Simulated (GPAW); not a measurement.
# HfTe2 (P-3m1) in GPAW: a series of runs

Runs on HfTe2. Level: PBE. Tasks: single point.

All numbers are computed with GPAW 26.7.0; they aren't measurements. Logs are shortened: lines on timing, memory, paths and dates and some standing lists are left out, and cuts for length are marked. The log counts tension as positive stress, the text compression.

### 1 The crystal as given

The structure is trigonal, space group P-3m1 (No. 164). Conventional cell: a = 3.992 Å, b = 3.992 Å, c = 7.032 Å, α = 90.00°, β = 90.00°, γ = 120.00°. Hf (site symmetry -3m) has 6 Te at 2.89 Å as nearest neighbours. Te (site symmetry 3m) is surrounded by 3 Hf at 2.89 Å.

The cell is a database's computed one.

### 2 Single point, PBE

File run.py:

```python
from ase import Atoms
from ase.dft.bandgap import bandgap
from ase.io import write
from ase.units import GPa
from gpaw import GPAW, PW

atoms = Atoms(['Hf', 'Te', 'Te'],
              cell=[[3.9924001523, 0.0, 0.0],
                    [-1.9962000762, 3.457519954, 0.0],
                    [0.0, 0.0, 7.03236271]],
              scaled_positions=[[0.0, 0.0, 0.0],
                                [0.6666666667, 0.3333333333, 0.75269935],
                                [0.3333333333, 0.6666666667, 0.24730065]],
              pbc=True)

calc = GPAW(mode=PW(600),
            xc='PBE',
            kpts={'size': (8, 8, 4), 'gamma': True},
            occupations={'name': 'methfessel-paxton', 'order': 0, 'width': 0.024},
            nbands=24,
            convergence={'density': 1e-05, 'energy': 1e-05},
            maxiter=150,
            txt='gpaw.txt')
atoms.calc = calc
energy = atoms.get_potential_energy()
forces = atoms.get_forces()
stress = atoms.get_stress()
calc.write('gs.gpw')
write('result.traj', atoms)
print(f'Energy: {energy:.6f} eV')
print('Forces (eV/A):')
print(forces.round(4))
print('Stress (GPa):', (stress / GPa).round(3))
print('Fermi level:', round(calc.get_fermi_level(), 4), 'eV')
print(f'Gap: {bandgap(calc)[0]:.4f} eV, direct: {bandgap(calc, direct=True)[0]:.4f} eV')
```

Potentials or basis: GPAW PAW data sets (gpaw-data 1.2.1), pw.

Started as:

```sh
$ OMP_NUM_THREADS=1 python run.py
```

gpaw.txt:

```text
__  _  _
 | _ |_)|_||  |
 |__||  | ||/\| - 26.7.0

Input parameters:
  mode=PW(ecut=600.0),
  convergence={'density': 1e-05, 'energy': 1e-05},
  kpts=MonkhorstPack(size=(8, 8, 4), gamma=True),
  maxiter=150,
  nbands=24,
  occupations=Occupations(name='methfessel-paxton', order=0, width=0.024),
  xc=XC(name='PBE')

Diagonalizing LCAO Hamiltonian
Converting LCAO to pw mode

             Te

         Te

       Hf

Atoms  # Å, Bohr magnetons
|   | symbol |         x |        y |        z |    initial magnetic moments |
|---|--------|-----------|----------|----------|-----------------------------|
| 0 |     Hf |  0.000000 | 0.000000 | 0.000000 | ( 0.0000,  0.0000,  0.0000) |
| 1 |     Te |  1.996200 | 1.152507 | 5.293255 | ( 0.0000,  0.0000,  0.0000) |
| 2 |     Te | -0.000000 | 2.305013 | 1.739108 | ( 0.0000,  0.0000,  0.0000) |

Unit cell  # Å
| periodic |         x |        y |        z |  lengths |     angles |
|----------|-----------|----------|----------|----------|------------|
|      yes |  3.992400 | 0.000000 | 0.000000 | 3.992400 |  90.000000 |
|      yes | -1.996200 | 3.457520 | 0.000000 | 3.992400 |  90.000000 |
|      yes |  0.000000 | 0.000000 | 7.032363 | 7.032363 | 120.000000 |

Number of symmetries: 12
Symmetry operations  # r_c * U_cc + t_c -> r_c
|    | kind |            matrix            |
|----|------|------------------------------|
|  0 |  σ   |  1, 1, 0,  0,-1, 0,  0, 0, 1 |
|  1 |  S6  |  1, 1, 0, -1, 0, 0,  0, 0,-1 |
|  2 |  E   |  1, 0, 0,  0, 1, 0,  0, 0, 1 |
|  3 |  C2  |  1, 0, 0, -1,-1, 0,  0, 0,-1 |
|  4 |  C2  |  0, 1, 0,  1, 0, 0,  0, 0,-1 |
|  5 |  C3  |  0, 1, 0, -1,-1, 0,  0, 0, 1 |
|  6 |  S6  |  0,-1, 0,  1, 1, 0,  0, 0,-1 |
|  7 |  σ   |  0,-1, 0, -1, 0, 0,  0, 0, 1 |
|  8 |  σ   | -1, 0, 0,  1, 1, 0,  0, 0, 1 |
|  9 |  i   | -1, 0, 0,  0,-1, 0,  0, 0,-1 |
| 10 |  C3  | -1,-1, 0,  1, 0, 0,  0, 0, 1 |
| 11 |  C2  | -1,-1, 0,  0, 1, 0,  0, 0,-1 |

BZ-sampling:
  Number of BZ points: 256
  Number of IBZ points: 35

  Monkhorst-Pack size: [8, 8, 4]
  Monkhorst-Pack shift: [0.0625, 0.0625, 0.125]

K-points  # in reciprocal-cell coordinates
|     |                                coordinates |     weight |
|-----|--------------------------------------------|------------|
|   0 | (  0.00000000,   0.00000000,   0.00000000) | 0.00390625 |
|   1 | (  0.00000000,   0.00000000,   0.25000000) | 0.00781250 |
|   2 | (  0.00000000,   0.00000000,   0.50000000) | 0.00390625 |
|   3 | (  0.12500000,   0.00000000,  -0.25000000) | 0.02343750 |
|   4 | (  0.12500000,   0.00000000,   0.00000000) | 0.02343750 |
|   5 | (  0.12500000,   0.00000000,   0.25000000) | 0.02343750 |
|   6 | (  0.12500000,   0.00000000,   0.50000000) | 0.02343750 |
|   7 | (  0.25000000,  -0.12500000,   0.00000000) | 0.02343750 |
|   8 | (  0.25000000,  -0.12500000,   0.25000000) | 0.04687500 |
|   9 | (  0.25000000,  -0.12500000,   0.50000000) | 0.02343750 |
| ... |                                            |            |
|  34 | (  0.50000000,   0.50000000,   0.50000000) | 0.01171875 |

Plane wave coefficients: 3258
Cutoff: 600.0 eV

Spin-components: 1 (collinear spins)
Bands:           24
Projectors:      16
Spin-degeneracy: 2
Datatype:        complex128

Parallelization:
  kpt:    1
  domain: 1
  band:   1

Density:
  Valence electrons: 24.0
  Components: 1
  Grid points: [24 24 40]
  Charge: 0.0  # |e|

Potential:
  Grid points: [24 24 40]

species:
  Hf:
    name:    Hafnium
    Z:       72.0
    valence: 12
    core:    60
    charge:  0.0  # [|e|]
    compensation charges:
      type: gauss
      rc: 0.41  # [Å]
      lmax: 2
    cutoffs:
      filter: 2.36  # [Å]
      core: 4.02  # [Å]
    projectors
    | kind |    occ | energy [eV] | rcut [Å] |
    |------|--------|-------------|----------|
    |   5s |  2.000 |     -66.831 |    1.397 |
    |   6s |  2.000 |      -5.097 |    1.397 |
    |   5p |  6.000 |     -35.599 |    1.307 |
    |   6p |  0.000 |      -1.401 |    1.307 |
    |   5d |  2.000 |      -2.699 |    1.334 |
    |    d |        |      24.513 |    1.334 |

    Using partial waves for Hf as LCAO basis

  Te:
    name:    Tellurium
    Z:       52.0
    valence: 6
    core:    46
    charge:  0.0  # [|e|]
    compensation charges:
      type: gauss
      rc: 0.36  # [Å]
      lmax: 2
    cutoffs:
      filter: 2.09  # [Å]
      core: 3.17  # [Å]
    projectors
    | kind |    occ | energy [eV] | rcut [Å] |
    |------|--------|-------------|----------|
    |   5s |  2.000 |     -15.089 |    1.180 |
    |   5p |  4.000 |      -5.955 |    1.196 |
    |    s |        |      12.123 |    1.180 |
    |    p |        |      21.256 |    1.196 |
    |    d |        |       0.000 |    1.238 |

    Using partial waves for Te as LCAO basis

Reference energy: -779467.482143  # eV

eigensolver:
  PPCG
  Converge bands: occupied
  niter=2

density mixing:
  MSR1-Mixer
  Pratt-step length: 0.05
  Maximum mixing coefficient: 0.75
  Old densities: 10
  SVD Regularization: 0.005
  Good broyden scale: 1.0
  Trust region scale: 1.0
  Backstep threshold: 4.0
  History deletion threshold: 6.0
  Fourier metric: weight=20.0, sigma=0.015

occupation numbers:
  Methfessel-Paxton:
    width: 0.0240  # eV
    order: 0

poisson solver:
  ecut: 4800.0  # eV

xc functional:
  name: PBE with 2 nearest neighbor stencil

convergence criteria:
- Maximum integral of absolute [dens]ity change: 1e-05 electrons / valence electron
- Maximum [total energy] change in last 3 cyles: 1e-05 eV / valence electron
- Maximum integral of absolute [eigenst]ate change: 4e-08 eV^2 / valence electron
maximum number of iterations: 150

SCF iterations
|iter     | |      energy | eigst |  dens |
|---------|-|-------------|-------|-------|
|iter:   1| |  -16.655953 | -0.25 |       |
|iter:   2| |  -16.589584 | -2.24 | -1.14 |
|iter:   3| |  -16.419274 | -1.93 | -1.18 |
|iter:   4| |  -16.418050 | -2.74 | -1.59 |
|iter:   5| |  -16.419447 | -3.72 | -1.93 |
|iter:   6| |  -16.417450 | -3.94 | -2.16 |
|iter:   7| |  -16.417462 | -5.42 | -3.12 |
|iter:   8| |  -16.417463c| -6.64 | -3.77 |
|iter:   9| |  -16.417463c| -7.90c| -4.35 |
|iter:  10| |  -16.417463c| -8.63c| -5.25c|

Converged in 10 steps
Energy contributions relative to reference atoms: (reference = -779467.482143)

Energy contributions:
  Kinetic:          24.416196
  Coulomb:         -25.698893
  Zero:             -0.120123
  External:          0.000000
  Xc:              -15.014257
  Entropy:          -0.000771
  Spinorbit:         0.000000
  ----------------------------
  Free energy:     -16.417849
  Extrapolated:    -16.417463

dipole moment: (-7.248311, -12.554443, -25.534892)  # |e|*Ang

Fermi level: 5.817
Eigenvalues  # (at kpt = [0.000, 0.000, 0.000])
| band index |      eig [eV] | occ [0-2] |
|------------|---------------|-----------|
|          0 |       -57.104 |     2.000 |
|        ... |               |           |
|          2 |       -25.885 |     2.000 |
|          3 |       -25.884 |     2.000 |
|          4 |        -6.274 |     2.000 |
|          5 |        -5.000 |     2.000 |
|          6 |         0.843 |     2.000 |
|          7 |         3.569 |     2.000 |
|          8 |         3.569 |     2.000 |
|          9 |         5.536 |     2.000 |
|         10 |         6.061 |     0.000 |
|         11 |         6.061 |     0.000 |
|         12 |         6.631 |     0.000 |
|         13 |         6.645 |     0.000 |
|         14 |         6.645 |     0.000 |
|         15 |         9.759 |     0.000 |
|         16 |         9.759 |     0.000 |
|         17 |         9.937 |     0.000 |
|        ... |               |           |
|         23 |        16.562 |     0.000 |

No gap
No difference between direct/indirect transitions

Forces  # eV/Ang
|        x |        y |        z |
|----------|----------|----------|
|  0.00000 |  0.00000 |  0.00000 |  # Hf   0
|  0.00000 | -0.00000 | -0.20355 |  # Te   1
| -0.00000 |  0.00000 |  0.20355 |  # Te   2

Stress tensor  # eV/Ang^3
|         x |         y |         z |
|-----------|-----------|-----------|
| -0.000618 | -0.000000 |  0.000000 |
| -0.000000 | -0.000618 | -0.000000 |
|  0.000000 |  0.000000 | -0.008322 |

# Writing to gs.gpw (mode='')
```

Run time: 48 s. Hardware: 1 thread of Arm Neoverse V1, shared host; peak memory 0.23 GiB.

What came out:

```
Free energy            : -16.4178 eV
Pressure               : 0.5 GPa
Largest force          : 0.204 eV/Å
Band gap on the k mesh : none (metal or under the smearing width)
```

Forces in eV/Å, atoms in the order of the input:
```
Hf   0.000  0.000  0.000
Te   0.000  0.000 -0.204
Te   0.000  0.000  0.204
```

Levels at points of the mesh, in eV from the Fermi level:
| k point | band 9 | band 10 | band 11 | band 12 | band 13 | band 14 | band 15 | band 16 |
| --- | --- | --- | --- | --- | --- | --- | --- | --- |
| (0.00, 0.00, 0.00) | -2.25 | -0.28 | 0.24 | 0.24 | 0.81 | 0.83 | 0.83 | 3.94 |
| (0.00, 0.00, 0.50) | -2.21 | -2.21 | 0.12 | 0.12 | 0.81 | 0.81 | 1.29 | 4.26 |
| (0.50, 0.50, 0.00) | -2.65 | -2.38 | -2.26 | -1.34 | 0.08 | 2.27 | 2.29 | 3.37 |
| (0.50, 0.50, 0.50) | -2.62 | -2.38 | -1.39 | -1.11 | -0.12 | 2.27 | 2.30 | 3.75 |

Caveat: this functional lacks dispersion, which binds the layers, so the pressure and a relaxed spacing across them are unreliable.

### 3 Single point, PBE

File run.py:

```python
from ase.dft.bandgap import bandgap
from ase.io import read, write
from ase.units import GPa
from gpaw import GPAW, PW

atoms = read('POSCAR')

calc = GPAW(mode=PW(600),
            xc='PBE',
            kpts={'size': (8, 8, 4), 'gamma': True},
            occupations={'name': 'methfessel-paxton', 'order': 0, 'width': 0.025},
            nbands=24,
            convergence={'density': 1e-05, 'energy': 1e-05},
            maxiter=150,
            txt='gpaw.txt')
atoms.calc = calc
energy = atoms.get_potential_energy()
forces = atoms.get_forces()
stress = atoms.get_stress()
calc.write('gs.gpw')
write('result.traj', atoms)
print(f'Energy: {energy:.6f} eV')
print('Forces (eV/A):')
print(forces.round(4))
print('Stress (GPa):', (stress / GPa).round(3))
print('Fermi level:', round(calc.get_fermi_level(), 4), 'eV')
print(f'Gap: {bandgap(calc)[0]:.4f} eV, direct: {bandgap(calc, direct=True)[0]:.4f} eV')
```

File POSCAR:

```
HfTe2
1.0
    3.9924001523      0.0000000000      0.0000000000
   -1.9962000762      3.4575199540      0.0000000000
    0.0000000000      0.0000000000      7.0323627100
Hf Te
1 2
Direct
    0.0000000000      0.0000000000      0.0000000000
    0.6666666667      0.3333333333      0.7526993500
    0.3333333333      0.6666666667      0.2473006500
```

Potentials or basis: GPAW PAW data sets (gpaw-data 1.2.1), pw.

Started as:

```sh
$ OMP_NUM_THREADS=1 python run.py
```

gpaw.txt:

```text
__  _  _
 | _ |_)|_||  |
 |__||  | ||/\| - 26.7.0

Input parameters:
  mode=PW(ecut=600.0),
  convergence={'density': 1e-05, 'energy': 1e-05},
  kpts=MonkhorstPack(size=(8, 8, 4), gamma=True),
  maxiter=150,
  nbands=24,
  occupations=Occupations(name='methfessel-paxton', order=0, width=0.025),
  xc=XC(name='PBE')

Diagonalizing LCAO Hamiltonian
Converting LCAO to pw mode

             Te

         Te

       Hf

Atoms  # Å, Bohr magnetons
|   | symbol |         x |        y |        z |    initial magnetic moments |
|---|--------|-----------|----------|----------|-----------------------------|
| 0 |     Hf |  0.000000 | 0.000000 | 0.000000 | ( 0.0000,  0.0000,  0.0000) |
| 1 |     Te |  1.996200 | 1.152507 | 5.293255 | ( 0.0000,  0.0000,  0.0000) |
| 2 |     Te | -0.000000 | 2.305013 | 1.739108 | ( 0.0000,  0.0000,  0.0000) |

Unit cell  # Å
| periodic |         x |        y |        z |  lengths |     angles |
|----------|-----------|----------|----------|----------|------------|
|      yes |  3.992400 | 0.000000 | 0.000000 | 3.992400 |  90.000000 |
|      yes | -1.996200 | 3.457520 | 0.000000 | 3.992400 |  90.000000 |
|      yes |  0.000000 | 0.000000 | 7.032363 | 7.032363 | 120.000000 |

Number of symmetries: 12
Symmetry operations  # r_c * U_cc + t_c -> r_c
|    | kind |            matrix            |
|----|------|------------------------------|
|  0 |  σ   |  1, 1, 0,  0,-1, 0,  0, 0, 1 |
|  1 |  S6  |  1, 1, 0, -1, 0, 0,  0, 0,-1 |
|  2 |  E   |  1, 0, 0,  0, 1, 0,  0, 0, 1 |
|  3 |  C2  |  1, 0, 0, -1,-1, 0,  0, 0,-1 |
|  4 |  C2  |  0, 1, 0,  1, 0, 0,  0, 0,-1 |
|  5 |  C3  |  0, 1, 0, -1,-1, 0,  0, 0, 1 |
|  6 |  S6  |  0,-1, 0,  1, 1, 0,  0, 0,-1 |
[... 136 lines left out ...]
maximum number of iterations: 150

SCF iterations
|iter     | |      energy | eigst |  dens |
|---------|-|-------------|-------|-------|
|iter:   1| |  -16.655951 | -0.25 |       |
|iter:   2| |  -16.589592 | -2.24 | -1.14 |
|iter:   3| |  -16.419250 | -1.92 | -1.18 |
|iter:   4| |  -16.418090 | -2.74 | -1.59 |
|iter:   5| |  -16.419468 | -3.72 | -1.93 |
|iter:   6| |  -16.417465 | -3.94 | -2.16 |
|iter:   7| |  -16.417477 | -5.42 | -3.12 |
|iter:   8| |  -16.417478c| -6.64 | -3.77 |
|iter:   9| |  -16.417478c| -7.90c| -4.35 |
|iter:  10| |  -16.417478c| -8.63c| -5.25c|

Converged in 10 steps
Energy contributions relative to reference atoms: (reference = -779467.482143)

Energy contributions:
  Kinetic:          24.416598
  Coulomb:         -25.699262
  Zero:             -0.120123
  External:          0.000000
  Xc:              -15.014288
  Entropy:          -0.000806
  Spinorbit:         0.000000
  ----------------------------
  Free energy:     -16.417881
  Extrapolated:    -16.417478

dipole moment: (-7.248312, -12.554444, -25.534893)  # |e|*Ang

Fermi level: 5.816
Eigenvalues  # (at kpt = [0.000, 0.000, 0.000])
| band index |      eig [eV] | occ [0-2] |
|------------|---------------|-----------|
|          0 |       -57.104 |     2.000 |
|        ... |               |           |
|          2 |       -25.885 |     2.000 |
|          3 |       -25.884 |     2.000 |
|          4 |        -6.274 |     2.000 |
|          5 |        -5.000 |     2.000 |
|          6 |         0.843 |     2.000 |
|          7 |         3.569 |     2.000 |
[... 8 lines left out ...]
|         16 |         9.759 |     0.000 |
|         17 |         9.937 |     0.000 |
|        ... |               |           |
|         23 |        16.562 |     0.000 |

No gap
No difference between direct/indirect transitions

Forces  # eV/Ang
|       x |        y |        z |
|---------|----------|----------|
| 0.00000 |  0.00000 |  0.00000 |  # Hf   0
| 0.00000 | -0.00000 | -0.20355 |  # Te   1
| 0.00000 |  0.00000 |  0.20355 |  # Te   2

Stress tensor  # eV/Ang^3
|         x |         y |         z |
|-----------|-----------|-----------|
| -0.000619 | -0.000000 |  0.000000 |
| -0.000000 | -0.000619 |  0.000000 |
|  0.000000 |  0.000000 | -0.008323 |

# Writing to gs.gpw (mode='')
```

stdout:

```text
Energy: -16.417478 eV
Forces (eV/A):
[[ 0.      0.      0.    ]
 [ 0.     -0.     -0.2036]
 [ 0.      0.      0.2036]]
Stress (GPa): [-0.099 -0.099 -1.333  0.     0.    -0.   ]
Fermi level: 5.8164 eV
Gap: 0.0000 eV, direct: 0.0000 eV
```

Run time: 48 s. Hardware: 1 thread of Arm Neoverse V1, shared host; peak memory 0.23 GiB.

What came out:

* Free energy: -16.4179 eV
* Pressure: 0.5 GPa
* Largest force: 0.204 eV/Å
* Band gap on the k mesh: none (metal or under the smearing width)

Forces in eV/Å, atoms in the order of the input:
```
Hf   0.000  0.000  0.000
Te   0.000  0.000 -0.204
Te   0.000  0.000  0.204
```

Caveat: this functional lacks dispersion, which binds the layers, so the pressure and a relaxed spacing across them are unreliable.

(Part 1 of 2 ends here.)
